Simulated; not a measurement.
VO2:

```xyz
12
Lattice="5.4365 0.0000 0.0000 0.0000 4.5050 0.0000 -2.0368 0.0000 5.0376" Properties=species:S:1:pos:R:3 pbc="T T T"
V     0.8552    0.0190    1.2351
V     3.5629    2.2715    1.2837
V     2.5445    4.4860    3.8025
V    -0.1632    2.2335    3.7540
O     1.9734    1.3453    0.5085
O     2.4447    3.5978    2.0103
O     1.4263    3.1596    4.5291
O     0.9550    0.9072    3.0274
O    -1.2905    3.5964    4.5386
O     3.6718    1.3439    3.0178
O     4.6902    0.9086    0.4990
O    -0.2721    3.1611    2.0198
```

The cell is a database's computed one.

* Program: an electronic-structure code
* Task: relaxation of cell and atoms
* Functional: revPBE
* Potentials or basis: built-in PAW
* Cutoff: 420 eV (not typed: the program's choice for these potentials)
* k mesh: 5 × 6 × 5
* Occupations: fermi-dirac, width 0.05 eV
* Spin: collinear spin, ferromagnetic start
* Starting moments: [2.0, 2.0, 2.0, 2.0, 0.0, 0.0, 0.0, 0.0, 0.0, 0.0, 0.0, 0.0] μB

At the start: volume 10.28 Å³/atom.

**Question.** How do energy, volume and symmetry change on relaxing?

**Answer.** It ends after 17 steps and the volume is 10.18 Å³/atom (-1.0 %); space group P2_1/c (No. 14, to 0.05 Å); moment 4.00 μB per cell.

The path:
| step | energy change (eV) | largest force (eV/Å) | volume (Å³) |
| --- | --- | --- | --- |
| 1 | 0.0000 | 0.2926 | 123.38 |
| 2 | -0.3351 | 0.5337 | 122.19 |
| 3 | -0.4497 | 0.1592 | 119.47 |
| 4 | -0.4513 | 0.4982 | 121.89 |
| 5 | -0.4707 | 0.0796 | 121.87 |
| 6 | -0.4743 | 0.0616 | 121.85 |
| 7 | -0.4779 | 0.0603 | 121.60 |
| 8 | -0.4801 | 0.0500 | 121.52 |
| 9 | -0.4803 | 0.0495 | 121.64 |
| 10 | -0.4805 | 0.0499 | 121.78 |
| 11 | -0.4790 | 0.0584 | 122.20 |
| 12 | -0.4804 | 0.0125 | 122.02 |
| 13 | -0.4805 | 0.0023 | 122.02 |
| 14 | -0.4888 | 0.0024 | 122.02 |
| 15 | -0.4888 | 0.0109 | 122.13 |
| 16 | -0.4888 | 0.0084 | 122.14 |
| 17 | -0.4892 | 0.0083 | 122.14 |

Final structure:
```cif
data_structure
_symmetry_space_group_name_H-M 'P 1'
_symmetry_Int_Tables_number 1
_cell_length_a 5.4229
_cell_length_b 4.6190
_cell_length_c 5.4376
_cell_angle_alpha 90.000
_cell_angle_beta 116.268
_cell_angle_gamma 90.000
_cell_volume 122.14
loop_
_atom_site_label
_atom_site_type_symbol
_atom_site_fract_x
_atom_site_fract_y
_atom_site_fract_z
_atom_site_occupancy
V1 V 0.24841 0.00970 0.22514 1
V2 V 0.75159 0.50970 0.27486 1
V3 V 0.75159 0.99030 0.77486 1
V4 V 0.24841 0.49030 0.72514 1
O1 O 0.40112 0.30436 0.09817 1
O2 O 0.59888 0.80436 0.40183 1
O3 O 0.59888 0.69564 0.90183 1
O4 O 0.40112 0.19564 0.59817 1
O5 O 0.10234 0.79953 0.89867 1
O6 O 0.89766 0.29953 0.60133 1
O7 O 0.89766 0.20047 0.10133 1
O8 O 0.10234 0.70047 0.39867 1
```

Caveat: the plane-wave basis is chosen anew once the cell has moved, so the energies of steps on either side of that aren't comparable; the pressure holds a Pulay correction of +0.7 GPa for the finite cutoff; the PAW data sets come from PBE, with cores solved anew for the run's functional, which leaves a small shift of forces and pressure.

Timing: the revPBE cell relaxation behind this (12 atoms in its input) took 9.5 min of wall time on 4 threads of Intel Xeon at 2.5 GHz (Skylake/Cascade Lake), with a peak memory of 1 GiB. The command was `dft run input.yaml --threads 4 --pin off --max-ram 11264MiB --backend cpu --events-out ev --progress --plain --runs-dir out`. The host was shared with other jobs. The program was a development build.
